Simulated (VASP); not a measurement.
Set up this calculation in VASP 6.6.1, as the native input.

```
Task                   : single point
Functional             : r2SCAN
Potentials or basis    : VASP PAW PBE potentials, release 64 (Hg, Se)
Cutoff                 : 520 eV
k mesh                 : 6 × 6 × 6
Occupations            : gaussian, width 0.1 eV
Spin                   : no spin polarisation
Dipole correction      : no
Further INCAR settings : ALGO = Normal; EDIFF = 1e-07; NBANDS = 16
```

Crystal: HgSe.

```
Hg Se
1.0
     0.00000    2.90461    2.90461
     2.90461    0.00000    2.90461
     2.90461    2.90461    0.00000
Hg Se
1 1
Direct
  0.00000 0.00000 0.00000
  0.50000 0.50000 0.50000
```

Measurements of this composition are mostly on another form, of space group No. 216.

These files were run (other wordings do the same):

POSCAR

```
HgSe
1.0
    0.0000000000      2.9046120000      2.9046120000
    2.9046120000      0.0000000000      2.9046120000
    2.9046120000      2.9046120000      0.0000000000
Hg Se
1 1
Direct
    0.0000000000      0.0000000000      0.0000000000
    0.5000000000      0.5000000000      0.5000000000
```

INCAR.step1

```
SYSTEM = HgSe
  PREC = Accurate
  ENCUT = 520
  ISMEAR = 0
  SIGMA = 0.1
  LREAL = .FALSE.
  LASPH = .TRUE.
  NELM = 100
  NBANDS = 16
  GGA = PE
  ALGO = Normal
  EDIFF = 1E-4
  LWAVE = .TRUE.
  LCHARG = .FALSE.
```

INCAR.step2

```
SYSTEM = HgSe
  PREC = Accurate
  ENCUT = 520
  EDIFF = 1E-7
  ISMEAR = 0
  SIGMA = 0.1
  LREAL = .FALSE.
  LASPH = .TRUE.
  NELM = 100
  ALGO = Normal
  ISIF = 2
  LWAVE = .FALSE.
  LCHARG = .FALSE.
  METAGGA = R2SCAN
  LMIXTAU = .TRUE.
  NBANDS = 16
  ISTART = 1
```

KPOINTS

```
Automatic mesh
0
G
  6 6 6
  0 0 0
```

Potentials or basis: VASP PAW PBE potentials, release 64 (Hg, Se).

Command:

```console
$ cat potpaw_PBE.64/Hg/POTCAR potpaw_PBE.64/Se/POTCAR > POTCAR
$ cp INCAR.step1 INCAR
$ mpirun -np 1 vasp_std > vasp.out
$ cp INCAR.step2 INCAR
$ mpirun -np 1 vasp_std > vasp.out
```

It gave:

```
Pressure               : -1.9 GPa
Band gap on the k mesh : none (metal or under the smearing width)
```

Caveat: the PAW data sets were made with another functional, which shifts forces and pressure a little.

Run time: 25 s on 1 thread of Intel(R) Xeon(R) 6975P-C (Granite Rapids), on a shared host, peak memory 0.19 GiB.
